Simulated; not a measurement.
Hf: equation of state with r2SCAN

The system is Hf.

```
Hf
1.0
     3.19670    0.00000    0.00000
    -1.59835    2.76842    0.00000
     0.00000    0.00000    5.05780
Hf
2
Direct
  0.66667 0.33333 0.75000
  0.33333 0.66667 0.25000
```

```yaml
Program: an electronic-structure code
Task: equation of state
Functional: r2SCAN
Potentials_or_basis: all-electron LAPW, scalar-relativistic
Basis_error_allowed: 0.001 eV/atom
k_mesh: 10 × 10 × 5
Occupations: fermi-dirac, width 0.05 eV
Spin: no spin polarisation
```

```yaml
Equilibrium_volume: 22.32 Å³/atom
Bulk_modulus_at_fixed_shape_and_positions: 108 GPa
Pressure_derivative_of_the_bulk_modulus: 3.8
```

Energy against volume, from the lowest point:
```csv
volume (Å³/atom),energy (meV/atom)
21.037,27.23
21.485,11.13
21.933,2.27
22.380,0.00
22.828,3.66
23.276,12.72
23.723,26.76
```

All runs of the series together: 2.5 min on 1 thread of Arm Neoverse V1 (shared host).

Caveat: the cell was scaled at fixed shape and fractional positions, which overstates the stiffness of a crystal with free parameters, most of all of layers and chains. Spin-orbit coupling is left out, which matters for the levels of Hf.
